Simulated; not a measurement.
Ta2Se:

```
CELL_PARAMETERS angstrom
3.37500 0.00000 0.00000
0.00000 3.37500 0.00000
0.00000 0.00000 9.83200
ATOMIC_POSITIONS crystal
Ta 0.00000 0.50000 0.92240
Ta 0.50000 0.00000 0.07760
Ta 0.00000 0.50000 0.24470
Ta 0.50000 0.00000 0.75530
Se 0.00000 0.50000 0.63350
Se 0.50000 0.00000 0.36650
```

Base run:

* Program: an electronic-structure code
* Functional: PBEsol
* Potentials or basis: built-in PAW
* Cutoff: 420 eV (not typed: the program's choice for these potentials)
* k mesh: 8 × 8 × 3
* Occupations: fermi-dirac, width 0.05 eV
* Spin: no spin polarisation

Its results: band gap on the k mesh none (metal or under the smearing width); pressure -2.9 GPa; largest force 0.170 eV/Å.

Problem. The run is repeated on the same cell with these changes: hubbard terms from none to Ta d U = 5 eV; hubbard projectors from none to ortho-atomic (the default). What comes out?

Solution. Band gap on the k mesh none (metal or under the smearing width); pressure 1.7 GPa; largest force 0.540 eV/Å.

Caveats: spin-orbit coupling is left out, which moves the levels of the heavy elements; the PAW data sets come from PBE, with cores solved anew for the run's functional, which leaves a small shift of forces and pressure; U without spin polarisation on a metal has little footing (some runs).

Wall time of the runs with 6 atoms in the input: PBEsol band structure, 42 s; PBEsol+U band structure, 48 s. They ran on 2 threads of Intel Xeon at 2.5 GHz (Skylake/Cascade Lake). The times give a sense of scale, and aren't a controlled comparison. The hosts were shared, and the program was a development build.
